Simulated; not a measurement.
HgS:

```
Hg S
1.0
     0.00000    2.92585    2.92585
     2.92585    0.00000    2.92585
     2.92585    2.92585    0.00000
Hg S
1 1
Direct
  0.00000 0.00000 0.00000
  0.75000 0.75000 0.75000
```

Measurements of this composition are mostly on another form, of space group No. 152.

```yaml
Program: an electronic-structure code
Task: single point
Functional: PBE
Potentials_or_basis: built-in PAW
Cutoff: "420 eV (not typed: the program's choice for these potentials)"
k_mesh: 8 × 8 × 8
Occupations: fermi-dirac, width 0.05 eV
Spin: no spin polarisation
```

On this cell: pressure 4.3 GPa; largest force zero by symmetry; band gap on the k mesh none (metal or under the smearing width).

The same run follows on a disturbed copy (atoms moved at random, drawn with an rms of 0.05 Å):

```
CELL_PARAMETERS angstrom
0.00000 2.92585 2.92585
2.92585 0.00000 2.92585
2.92585 2.92585 0.00000
ATOMIC_POSITIONS crystal
Hg 0.00555 0.99934 0.99133
S 0.74504 0.74647 0.76036
```

What does the disturbed cell give?

The energy (extrapolated to zero smearing) moves by +3.3 meV/atom; pressure 4.3 GPa; largest force 0.190 eV/Å; band gap on the k mesh none (metal or under the smearing width).

Forces on the atoms (eV/Å):
```
Hg   0.143  0.054 -0.113
S   -0.143 -0.054  0.113
```

Stress tensor (GPa, compression positive):
```
 4.32 -0.68  0.36
-0.68  4.37  0.84
 0.36  0.84  4.34
```

Time and hardware: of two timed runs behind this (PBE single point; inputs of 2 atoms), the shorter needed 2.2 s of wall time and the longer 9.6 s, on one thread of Intel Xeon at 2.3 GHz. Launch command: `dft run input.yaml --threads 1 --pin off --max-ram 3584MiB --backend cpu --events-out ev --progress --plain --runs-dir out`. The hosts were shared with other jobs. The program was a development build.
